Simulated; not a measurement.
# MnSe (F-43m): settings compared

One crystal, MnSe, is run at these levels: LDA, LDA+U; tasks: projected density of states.

All numbers are computed with an electronic-structure code; they aren't measurements. Logs are shortened: lines on timing, memory, paths and dates and some standing lists are left out, and cuts for length are marked.

## (1) The crystal as given

Symmetry: F-43m, No. 216, cubic system. The conventional cell has a = 5.820 Å, b = 5.820 Å, c = 5.820 Å, α = 90.00°, β = 90.00°, γ = 90.00°. Se (site symmetry -43m) is surrounded by 4 Mn at 2.52 Å. Mn (site symmetry -43m) is surrounded by 4 Se at 2.52 Å.

## (2) Projected density of states, LDA, collinear spin, ferromagnetic start

input.yaml

```yaml
crystal:
  lattice:
    - [0.0, 2.91, 2.91]
    - [2.91, 0.0, 2.91]
    - [2.91, 2.91, 0.0]
  atoms:
    - { symbol: Se, position: [0.75, 0.75, 0.75] }
    - { symbol: Mn, position: [0.0, 0.0, 0.0], spin: 4.0 }
hamiltonian:
  xc: lda
  pseudopotentials: { kind: paw }
magnetization:
  spin_polarized: true
kpoints:
  mp_grid: { grid: [8, 8, 8] }
scf:
  occupations: { method: fermi_dirac, width: 0.05 }
  n_extra_bands: 6
output:
  forces: true
  stress: true
  eigenvalues: true
  dos: { projected: true, de: 0.05, nscf_kmesh: { grid: [12, 12, 12] } }
```

Potentials or basis: built-in PAW.

Launch:

```
$ dft run input.yaml --threads 2 --pin off --max-ram 5632MiB --backend cpu --events-out ev --progress --plain --runs-dir out
```

The log of the run:

```text
Warning: RAYON_NUM_THREADS=2 ignored (pool sized by the plan → 2); use --threads N
scf.n_extra_bands = 6 over 16 filled bands (N_el = 31.0): the run solves 22 bands
Engine: dft, aarch64-unknown-linux-gnu
Pseudopotentials: kind: paw
Pseudopotential: Se, paw, valence charge 16, recommended cutoff 420 eV (normal), Se.paw
Pseudopotential: Mn, paw, valence charge 15, recommended cutoff 420 eV (normal), Mn.paw
Functional definition: SPW92
  exchange = slater_x
  correlation = pw_c
Crystal: 2 atoms, lattice volume = 49.284 Å³
Basis set: ecut = 420 eV, 941 PW (Γ)
Bands: 22, of which v1, the nominal top of the filled ones, is band 16 counted from 1 (15 counted from 0)
Symmetry: 24 space group operations
Space group: F-43m (ITA 216), of the structure as read, at distance tolerance 3.7e-5 Å
Magnetic group: BNS 216.74 (UNI 1576), of the structure as read, at distance tolerance 3.7e-5 Å
k-points: 29 of 512 (time reversal used)
Non-local potential: Se, projectors of the file, l = 0: 2, l = 1: 2, l = 2: 3, l = 3: 1
Non-local potential: Mn, projectors of the file, l = 0: 3, l = 1: 2, l = 2: 3, l = 3: 1
PAW form: soft (Blöchl's): semilocal exchange-correlation on the pseudo side does not see the compensation charge
PAW frozen core: Se, regenerated for the run's functional, and the local potential with it (the file was generated under x = pbe(κ = 0.804, μ = 0.2195149727645171), c = pbe(β = 0.06672455060314922))
PAW frozen core: Mn, regenerated for the run's functional, and the local potential with it (the file was generated under x = pbe(κ = 0.804, μ = 0.2195149727645171), c = pbe(β = 0.06672455060314922))
PAW one-centre angular grid: Se, 590 points (default); XC on 64 Gauss nodes
PAW one-centre angular grid: Mn, 590 points (default); XC on 64 Gauss nodes
Initial density: superposition of atomic densities (chi_scale 0.1, normalization cell, long waves kept (reshape's long-wave potential 0.00 eV rms))
Starting moments: Σ|m| = 4 μB on 1 of 2 sites
Initial wavefunctions: pseudopotential atomic-orbital guess
Functional: x = slater, c = lda
SCF iter   1: F=—  HF=-9224.941030 eV  |F-HF|=—  |Δ(HF+E_count)|=         —  Δρ=8.03e-2 (↑8.03e-2 ↓5.02e-2)  dr2=9.20e0  dr2_m=1.53e-1  M=4.151 μB ∫|m|=4.152 μB  β_m=0.30  ethr=3.10e-3  ⟨swp⟩=5.5  Hψ=5305  notcnv=0
Mixer restart at iter 1: flushing history
preconditioner: auto → Kerker (q_TF=auto, 2.525 Å⁻¹)  [metal: Δε(μ)=0.045 eV  Ē_g=8.627 eV  σ=0.050 eV  W_gap=0.22  n_scr=14 (ndim 8)  ℏωp=19.1 eV  f_vac=0.034  D(μ)=2.85/eV (n_scr^D=26)]
spin=Collinear: Kerker preconditioning applied to the charge; magnetization (m = ρ↑ − ρ↓) channel mixes plain (no charge-response kernel on spin).
SCF iter   2: F=—  HF=-9224.657642 eV  |F-HF|=—  |Δ(HF+E_count)|=   2.83e-1  Δρ=3.98e-2 (↑3.98e-2 ↓1.77e-2)  dr2=1.89e0  dr2_m=1.37e-1  M=4.474 μB ∫|m|=4.476 μB  β_m=0.39  ethr=3.10e-3  ⟨swp⟩=3.0  Hψ=3178  notcnv=0  defer=31
SCF iter   3: F=—  HF=-9224.490129 eV  |F-HF|=—  |Δ(HF+E_count)|=   1.68e-1  Δρ=1.66e-2 (↑1.66e-2 ↓1.16e-2)  dr2=3.52e-1  dr2_m=4.08e-2  M=4.632 μB ∫|m|=4.635 μB  β_m=0.59  ethr=3.10e-3  ⟨swp⟩=2.2  Hψ=2013  notcnv=0  defer=37
SCF iter   4: F=—  HF=-9224.345463 eV  |F-HF|=—  |Δ(HF+E_count)|=   1.45e-1  Δρ=7.30e-3 (↑4.63e-3 ↓7.30e-3)  dr2=4.82e-2  dr2_m=2.28e-3  M=4.774 μB ∫|m|=4.777 μB  β_m=0.80  ethr=1.13e-3  ⟨swp⟩=2.7  Hψ=2105  notcnv=0  defer=39
SCF iter   5: F=—  HF=-9224.367810 eV  |F-HF|=—  |Δ(HF+E_count)|=   2.23e-2  Δρ=2.88e-3 (↑1.06e-3 ↓2.88e-3)  dr2=7.65e-3  dr2_m=8.19e-4  M=4.799 μB ∫|m|=4.802 μB  β_m=0.90  ethr=1.55e-4  ⟨swp⟩=2.0  Hψ=1991  notcnv=0  defer=40
SCF iter   6: F=—  HF=-9224.367417 eV  |F-HF|=—  |Δ(HF+E_count)|=   3.94e-4  Δρ=4.23e-4 (↑3.84e-4 ↓4.23e-4)  dr2=4.34e-4  dr2_m=5.11e-6  M=4.791 μB ∫|m|=4.793 μB  β_m=0.86  ethr=2.47e-5  ⟨swp⟩=2.8  Hψ=2391  notcnv=0  defer=40
SCF iter   7: F=—  HF=-9224.367344 eV  |F-HF|=—  |Δ(HF+E_count)|=   7.30e-5  Δρ=3.90e-4 (↑3.90e-4 ↓2.54e-4)  dr2=2.51e-4  dr2_m=4.66e-6  M=4.793 μB ∫|m|=4.795 μB  β_m=0.83  ethr=1.40e-6  ⟨swp⟩=2.0  Hψ=2044  notcnv=0  defer=40
SCF iter   8: F=—  HF=-9224.367317 eV  |F-HF|=—  |Δ(HF+E_count)|=   2.63e-5  Δρ=2.36e-4 (↑1.16e-4 ↓2.36e-4)  dr2=2.53e-5  dr2_m=1.17e-5  M=4.791 μB ∫|m|=4.793 μB  β_m=0.92  ethr=8.09e-7  ⟨swp⟩=2.1  Hψ=1977  notcnv=0  defer=40
SCF iter   9: F=—  HF=-9224.367321 eV  |F-HF|=—  |Δ(HF+E_count)|=   3.11e-6  Δρ=6.44e-5 (↑4.87e-5 ↓6.44e-5)  dr2=7.87e-6  dr2_m=3.57e-8  M=4.790 μB ∫|m|=4.793 μB  β_m=0.96  ethr=8.16e-8  ⟨swp⟩=2.1  Hψ=1642  notcnv=0  defer=40
SCF iter  10: F=—  HF=-9224.367320 eV  |F-HF|=—  |Δ(HF+E_count)|=   6.28e-8  Δρ=1.77e-5 (↑5.30e-6 ↓1.77e-5)  dr2=1.98e-7  dr2_m=4.62e-8  M=4.790 μB ∫|m|=4.793 μB  β_m=0.98  ethr=2.54e-8  ⟨swp⟩=1.6  Hψ=1471  notcnv=0  defer=40
SCF iter  11: F=—  HF=-9224.367320 eV  |F-HF|=—  |Δ(HF+E_count)|=   1.76e-8  Δρ=2.41e-6 (↑2.41e-6 ↓1.65e-6)  dr2=1.45e-9  dr2_m=1.23e-9  M=4.791 μB ∫|m|=4.793 μB  β_m=0.98  ethr=6.38e-10  ⟨swp⟩=1.9  Hψ=1541  notcnv=0  defer=40
SCF iter  12: F=-9224.367320 eV  HF=-9224.367320 eV  |F-HF|=1.87e-9  |Δ(HF+E_count)|=   1.36e-9  Δρ=1.24e-6 (↑9.61e-7 ↓1.24e-6)  dr2=2.10e-9  dr2_m=2.21e-11  M=4.791 μB ∫|m|=4.793 μB  ethr=4.67e-12  ⟨swp⟩=3.3  Hψ=4375  notcnv=0
SCF 1 converged in 12 iterations: F = -9224.367320 eV  dr2 = 2.10e-9
NSCF: frozen V_eff on 72 k-points
SCF converged after 12 iterations
Magnetization: 4.7905 μB (17.8953 up, 13.1047 down)
Absolute magnetization: 4.7906 μB (∫|ρ↑−ρ↓|, with the PAW one-centre terms)
Spin contamination: 0.0263 ħ² per cell (⟨S²⟩ above its minimum at these occupations)
Per-site moments (μB) at R_I (Å): [(0.09192182832590978, 1.0395552440677456), (4.1092695200051255, 1.0395552440677456)]
Free energy (F): -9224.367320 eV
Harris-Foulkes:  -9224.367320 eV  (|F-HF|=1.87e-9)
Internal energy: -9224.356234 eV  (E = F + TS)
E sigma→0 (E₀):  -9224.361777 eV
Entropy (-TS):   -0.011086 eV (-5.543 meV/atom)
Fermi energy:    7.791389 eV
--- Per-component energies (eV) ---
  E_band       = -743.338735
  E_kinetic    = 418.388660
  E_local      = -5142.853098  (includes V_loc(G=0)·N_el)
  E_nonlocal   = -333.914638
  E_hartree    = 2323.859451
  E_xc         = -213.218750
  E_vxc        = -239.572796  (∫ρ·V_xc dr)
  E_paw        = -3074.866993  (= ΣΔE_a)
  E_vpaw       = -93.106921  (= ΣTr[D̂ρ^β])
  E_aug_tail   = -0.000652  (compensation charges beyond the density's cutoff)
  E_ewald      = -3204.351529
  E_core_change = 2.601315  (= ΣΔE_core)
  E_smearing   = -0.011086  (= −TS)
  E_closure    = 0.000000  (closes the sum)
  Σ components = -9224.367320   (vs F -9224.367320, Δ=0.00e0)
--- Forces (eV/Å), atoms counted from 1 ---
  atom   1  Se     0.00000000     0.00000000     0.00000000
  atom   2  Mn    -0.00000000     0.00000000     0.00000000
  max |Σ_I F_I| component: 1.16e-16 eV/Å
--- Stress (GPa, compression-positive) ---
       -3.174147       0.000000       0.000000
        0.000000      -3.174147       0.000000
       -0.000000       0.000000      -3.174147
  P = ⅓ Tr σ = -3.1741 GPa (-31.741 kbar)
--- Band table (eV; the first three rows and the last of 58) ---
  k-point 0 ↑: bands = ["-73.2476", "-42.3545", "-42.3545", "-42.3545", "-40.0490", "-40.0490", "-40.0490", "-40.0455", "-40.0455", "-6.1011", "3.3560", "3.3560", "3.3560", "4.8316", "4.8316", "8.3226", "8.3226", "8.3226", "8.4945", "13.3826", "13.3826", "13.3826"]
  k-point 1 ↑: bands = ["-73.2476", "-42.3546", "-42.3545", "-42.3545", "-40.0493", "-40.0491", "-40.0491", "-40.0455", "-40.0455", "-6.0214", "3.2003", "3.3896", "3.3896", "4.8246", "4.8246", "7.2771", "8.1575", "8.1575", "9.4550", "13.2808", "13.6219", "13.6219"]
  k-point 2 ↑: bands = ["-73.2475", "-42.3547", "-42.3545", "-42.3545", "-40.0499", "-40.0492", "-40.0492", "-40.0455", "-40.0455", "-5.8184", "2.8466", "3.4644", "3.4644", "4.8296", "4.8296", "6.1920", "7.7859", "7.7859", "10.1543", "13.5758", "13.9602", "13.9602"]
  k-point 28 ↓: bands = ["-68.8792", "-40.0314", "-40.0313", "-40.0300", "-40.0252", "-40.0250", "-38.0971", "-38.0946", "-38.0942", "-5.0676", "3.7048", "3.8838", "4.7293", "7.7465", "8.2843", "8.7084", "8.9906", "9.4582", "13.6541", "14.7004", "14.9310", "15.5315"]
```

It took 8 s on 2 threads of Arm Neoverse V2, shared host; peak memory 0.36 GiB.

Results:

- Free energy: -9224.3673 eV
- Pressure: -3.2 GPa
- Band gap on the k mesh: none (metal or under the smearing width)
- Net moment: 4.79 μB per cell
- Absolute moment: 4.79 μB per cell
- Site moments: Se +0.09; Mn +4.11 μB
- Density of states at the Fermi level: 1.79 states/eV per cell

Levels at points of the mesh, in eV from the Fermi level:
Spin up:
| k point | band 15 | band 16 | band 17 | band 18 | band 19 | band 20 | band 21 | band 22 |
| --- | --- | --- | --- | --- | --- | --- | --- | --- |
| (0.00, 0.00, 0.00) | -2.96 | 0.53 | 0.53 | 0.53 | 0.70 | 5.59 | 5.59 | 5.59 |
| (0.00, 0.00, -0.50) | -2.88 | -2.70 | -0.52 | -0.52 | 2.57 | 6.08 | 6.08 | 7.01 |
| (0.00, -0.50, -0.50) | -2.80 | -2.56 | -1.94 | -1.94 | 2.57 | 3.99 | 9.28 | 10.47 |
Spin down:
| k point | band 9 | band 10 | band 11 | band 12 | band 13 | band 14 | band 15 | band 16 | band 17 | band 18 |
| --- | --- | --- | --- | --- | --- | --- | --- | --- | --- | --- |
| (0.00, 0.00, 0.00) | -45.88 | -13.61 | -2.84 | -2.84 | -2.84 | 0.66 | 0.66 | 1.47 | 2.96 | 2.96 |
| (0.00, 0.00, -0.50) | -45.88 | -13.05 | -4.86 | -2.77 | -2.77 | 0.71 | 0.76 | 0.76 | 1.92 | 1.92 |
| (0.00, -0.50, -0.50) | -45.89 | -12.86 | -4.77 | -2.91 | -2.91 | -0.06 | 0.65 | 0.98 | 1.12 | 1.12 |

States per cell in windows of 0.5 eV (zero at the Fermi level; states under -8 eV left out):
```tsv
from (eV)	up	down	Mn 3d up	Mn 3d down	Se 4p up	Se 4p down	Mn 4s up	Mn 4s down
-8.0	0.00	0.00	0.00	0.00	0.00	0.00	0.00	0.00
-7.5	0.00	0.00	0.00	0.00	0.00	0.00	0.00	0.00
-7.0	0.00	0.00	0.00	0.00	0.00	0.00	0.00	0.00
-6.5	0.00	0.00	0.00	0.00	0.00	0.00	0.00	0.00
-6.0	0.00	0.00	0.00	0.00	0.00	0.00	0.00	0.00
-5.5	0.69	0.00	0.12	0.00	0.45	0.00	0.11	0.00
-5.0	0.40	0.17	0.12	0.01	0.23	0.13	0.05	0.03
-4.5	1.52	0.71	0.82	0.04	0.67	0.54	0.02	0.11
-4.0	0.39	0.27	0.19	0.03	0.19	0.21	0.00	0.02
-3.5	0.07	0.50	0.07	0.07	0.00	0.40	0.00	0.02
-3.0	2.19	1.36	2.12	0.28	0.04	1.06	0.01	0.00
-2.5	0.61	0.00	0.49	0.00	0.08	0.00	0.01	0.00
-2.0	0.57	0.00	0.34	0.00	0.19	0.00	0.01	0.00
-1.5	0.61	0.00	0.30	0.00	0.27	0.00	0.01	0.00
-1.0	0.52	0.00	0.21	0.00	0.28	0.00	0.01	0.00
-0.5	0.30	0.00	0.11	0.00	0.17	0.00	0.00	0.00
0.0	0.12	0.66	0.04	0.58	0.07	0.01	0.00	0.00
0.5	0.00	1.92	0.00	1.79	0.00	0.02	0.00	0.02
1.0	0.00	0.75	0.00	0.66	0.00	0.04	0.00	0.00
1.5	0.01	1.12	0.00	0.88	0.00	0.15	0.01	0.02
2.0	0.03	0.43	0.00	0.31	0.01	0.09	0.02	0.01
2.5	0.13	0.13	0.00	0.08	0.02	0.04	0.06	0.00
3.0	0.28	0.06	0.00	0.01	0.03	0.02	0.09	0.02
3.5	0.32	0.13	0.00	0.01	0.03	0.02	0.10	0.07
4.0	0.24	0.25	0.00	0.02	0.03	0.02	0.06	0.09
4.5	0.21	0.30	0.00	0.03	0.03	0.02	0.05	0.09
5.0	0.57	0.19	0.01	0.01	0.06	0.01	0.10	0.04
5.5	0.24	0.23	0.00	0.02	0.02	0.03	0.03	0.05
6.0	0.53	0.64	0.00	0.03	0.02	0.06	0.02	0.11
6.5	0.45	0.31	0.00	0.01	0.02	0.02	0.03	0.03
7.0	0.31	0.54	0.00	0.01	0.01	0.02	0.02	0.03
7.5	0.29	0.44	0.00	0.01	0.01	0.02	0.01	0.04
```

Caveat: a cell with one magnetic atom can't hold antiferromagnetic order, which such compounds often take; semilocal functionals often make such compounds metallic where correlation or magnetic order opens a gap, which also shifts bond lengths; the PAW data sets come from PBE, with cores solved anew for the run's functional, which leaves a small shift of forces and pressure; the density of states is complete only up to the lowest level of the last band computed.

## (3) Projected density of states, LDA+U, collinear spin, ferromagnetic start

Edit input.yaml of step 2 so:

```diff
@@ -11,2 +11,3 @@
   pseudopotentials: { kind: paw }
+  hubbard: { sites: [{ species: Mn, l: d, u_eff: 1.0 }] }
 magnetization:
```

Potentials or basis: built-in PAW.

Launch:

```
$ dft run input.yaml --threads 2 --pin off --max-ram 5632MiB --backend cpu --events-out ev --progress --plain --runs-dir out
```

The log of the run:

```text
Warning: RAYON_NUM_THREADS=2 ignored (pool sized by the plan → 2); use --threads N
Se: projections on atomic orbitals take those of the free atom [Ar] 3d10 4s2 4p4, of charge +0.00 (hamiltonian.pseudopotentials.projection_atoms); the dataset's partial waves leave at most 2.3e-6 of an orbital's norm unspanned inside its sphere
Mn: projections on atomic orbitals take those of the free atom [Ne] 3s2 3p6 3d5 4s2, of charge +0.00 (hamiltonian.pseudopotentials.projection_atoms); the dataset's partial waves leave at most 9.0e-7 of an orbital's norm unspanned inside its sphere
scf.n_extra_bands = 6 over 16 filled bands (N_el = 31.0): the run solves 22 bands
[... 7 set-up lines as earlier in the session ...]
Crystal: 2 atoms, lattice volume = 49.284 Å³
Basis set: ecut = 420 eV, 941 PW (Γ)
Bands: 22, of which v1, the nominal top of the filled ones, is band 16 counted from 1 (15 counted from 0)
[... 2 set-up lines as earlier in the session ...]
Magnetic group: BNS 216.74 (UNI 1576), of the structure as read, at distance tolerance 3.7e-5 Å
k-points: 29 of 512 (time reversal used)
[... 36 lines left out ...]
Harris-Foulkes:  -9224.131801 eV  (|F-HF|=1.90e-8)
Internal energy: -9224.126866 eV  (E = F + TS)
E sigma→0 (E₀):  -9224.129333 eV
Entropy (-TS):   -0.004935 eV (-2.467 meV/atom)
Fermi energy:    7.991096 eV
--- Per-component energies (eV) ---
  E_band       = -745.012424
  E_kinetic    = 418.153031
  E_local      = -5143.054482  (includes V_loc(G=0)·N_el)
  E_nonlocal   = -333.754551
  E_hartree    = 2324.127296
  E_xc         = -213.369081
  E_vxc        = -239.766850  (∫ρ·V_xc dr)
  E_hubbard    = 0.207863  (on-site DFT+U / exact-exchange correction)
  E_vhub       = -2.267297  (the Hubbard potential's part of the band-sum identity)
  E_paw        = -3074.686077  (= ΣΔE_a)
  E_vpaw       = -92.572868  (= ΣTr[D̂ρ^β])
  E_aug_tail   = -0.000652  (compensation charges beyond the density's cutoff)
  E_ewald      = -3204.351529
  E_core_change = 2.601315  (= ΣΔE_core)
  E_smearing   = -0.004935  (= −TS)
  E_closure    = 0.000000  (closes the sum)
  Σ components = -9224.131801   (vs F -9224.131801, Δ=0.00e0)
--- Forces (eV/Å), atoms counted from 1 ---
  atom   1  Se     0.00000000     0.00000000    -0.00000000
  atom   2  Mn    -0.00000000    -0.00000000     0.00000000
  max |Σ_I F_I| component: 1.25e-16 eV/Å
--- Stress (GPa, compression-positive) ---
       -1.100800      -0.000000       0.000000
        0.000000      -1.100800       0.000000
        0.000000       0.000000      -1.100800
  P = ⅓ Tr σ = -1.1008 GPa (-11.008 kbar)
--- Band table (eV; the first three rows and the last of 58) ---
  k-point 0 ↑: bands = ["-73.4453", "-42.5479", "-42.5479", "-42.5479", "-39.8690", "-39.8690", "-39.8690", "-39.8653", "-39.8653", "-6.0160", "2.9418", "2.9418", "2.9418", "4.1848", "4.1848", "8.1471", "8.1471", "8.1471", "8.4936", "13.3687", "13.3687", "13.3687"]
  k-point 1 ↑: bands = ["-73.4453", "-42.5480", "-42.5479", "-42.5479", "-39.8692", "-39.8690", "-39.8690", "-39.8653", "-39.8653", "-5.9367", "2.8399", "2.9777", "2.9777", "4.1782", "4.1782", "7.0465", "7.9786", "7.9786", "9.4523", "13.2715", "13.6081", "13.6081"]
  k-point 2 ↑: bands = ["-73.4452", "-42.5483", "-42.5480", "-42.5480", "-39.8698", "-39.8692", "-39.8692", "-39.8652", "-39.8652", "-5.7355", "2.6225", "3.0573", "3.0573", "4.1833", "4.1833", "5.8048", "7.6010", "7.6010", "10.1572", "13.5831", "13.9445", "13.9445"]
  k-point 28 ↓: bands = ["-68.9197", "-39.8503", "-39.8502", "-39.8487", "-39.8438", "-39.8437", "-38.1373", "-38.1346", "-38.1342", "-4.9450", "3.7677", "3.9947", "4.8052", "8.0720", "8.6564", "9.1079", "9.3347", "9.8082", "13.7237", "14.7512", "14.9637", "15.5748"]
Occupation matrices written to <dir>
```

Wall time 8.7 s (2 threads of Arm Neoverse V2, shared host); peak memory 0.38 GiB.

What came out:

- Free energy: -9224.1318 eV
- Pressure: -1.1 GPa
- Band gap on the k mesh: none (metal or under the smearing width)
- Net moment: 4.95 μB per cell
- Absolute moment: 4.95 μB per cell
- Site moments: Se +0.10; Mn +4.25 μB
- Density of states at the Fermi level: 0.17 states/eV per cell

Levels at points of the mesh, in eV from the Fermi level:
Spin up:
```
             k point  band 16  band 17  band 18  band 19  band 20  band 21
  (0.00, 0.00, 0.00)     0.16     0.16     0.16     0.50     5.38     5.38
 (0.00, 0.00, -0.50)    -3.53    -0.90    -0.90     2.36     5.86     5.86
(0.00, -0.50, -0.50)    -3.25    -2.42    -2.42     2.31     3.76     9.12
```
Spin down:
```
             k point  band 11  band 12  band 13  band 14  band 15  band 16
  (0.00, 0.00, 0.00)    -2.86    -2.86    -2.86     0.87     0.87     1.31
 (0.00, 0.00, -0.50)    -5.01    -2.81    -2.81     0.84     0.96     0.96
(0.00, -0.50, -0.50)    -4.89    -3.01    -3.01     0.02     0.79     1.19
```

States per cell in windows of 0.5 eV (zero at the Fermi level; states under -8 eV left out):
```csv
from (eV),up,down,Mn 3d up,Mn 3d down,Se 4p up,Se 4p down,Mn 4s up,Mn 4s down
-8.0,0.00,0.00,0.00,0.00,0.00,0.00,0.00,0.00
-7.5,0.00,0.00,0.00,0.00,0.00,0.00,0.00,0.00
-7.0,0.00,0.00,0.00,0.00,0.00,0.00,0.00,0.00
-6.5,0.00,0.00,0.00,0.00,0.00,0.00,0.00,0.00
-6.0,0.18,0.00,0.06,0.00,0.10,0.00,0.03,0.00
-5.5,0.82,0.00,0.25,0.00,0.46,0.00,0.10,0.00
-5.0,1.69,0.41,1.05,0.02,0.60,0.32,0.04,0.06
-4.5,0.31,0.49,0.19,0.03,0.11,0.37,0.00,0.08
-4.0,2.00,0.32,1.94,0.03,0.03,0.26,0.01,0.02
-3.5,0.59,0.56,0.49,0.07,0.05,0.46,0.02,0.01
-3.0,0.39,1.22,0.23,0.24,0.13,0.97,0.01,0.00
-2.5,0.49,0.00,0.22,0.00,0.23,0.00,0.01,0.00
-2.0,0.54,0.00,0.20,0.00,0.30,0.00,0.01,0.00
-1.5,0.49,0.00,0.15,0.00,0.30,0.00,0.01,0.00
-1.0,0.34,0.00,0.10,0.00,0.23,0.00,0.00,0.00
-0.5,0.15,0.00,0.04,0.00,0.10,0.00,0.00,0.00
0.0,0.02,0.45,0.00,0.38,0.01,0.01,0.00,0.00
0.5,0.00,1.33,0.00,1.23,0.00,0.01,0.00,0.02
1.0,0.01,1.23,0.00,1.13,0.00,0.03,0.00,0.01
1.5,0.02,1.24,0.00,1.03,0.00,0.12,0.01,0.03
2.0,0.05,0.58,0.00,0.44,0.01,0.10,0.03,0.01
2.5,0.21,0.16,0.00,0.11,0.02,0.04,0.08,0.01
3.0,0.32,0.09,0.00,0.03,0.03,0.02,0.10,0.03
3.5,0.28,0.16,0.00,0.01,0.03,0.02,0.08,0.08
4.0,0.23,0.27,0.00,0.03,0.03,0.02,0.05,0.09
4.5,0.30,0.30,0.00,0.03,0.04,0.02,0.07,0.08
5.0,0.52,0.17,0.00,0.01,0.05,0.01,0.09,0.04
5.5,0.27,0.26,0.00,0.02,0.01,0.03,0.01,0.06
6.0,0.56,0.67,0.00,0.04,0.02,0.06,0.03,0.11
6.5,0.37,0.38,0.00,0.01,0.02,0.01,0.03,0.02
7.0,0.31,0.53,0.00,0.02,0.01,0.02,0.02,0.04
7.5,0.28,0.38,0.00,0.01,0.01,0.02,0.01,0.03
```

Eigenvalues of the final occupation matrices:
```tsv
site	spin	trace	eigenvalues
site 1	1	4.95	0.99 0.99 0.99 0.99 0.99
site 1	2	0.41	0.04 0.04 0.11 0.11 0.11
```

Caveat: the magnetic or orbital state may not be the lowest; a cell with one magnetic atom can't hold antiferromagnetic order, which such compounds often take; the PAW data sets come from PBE, with cores solved anew for the run's functional, which leaves a small shift of forces and pressure; the density of states is complete only up to the lowest level of the last band computed. The state reached can hang on the start; a lower one may exist.
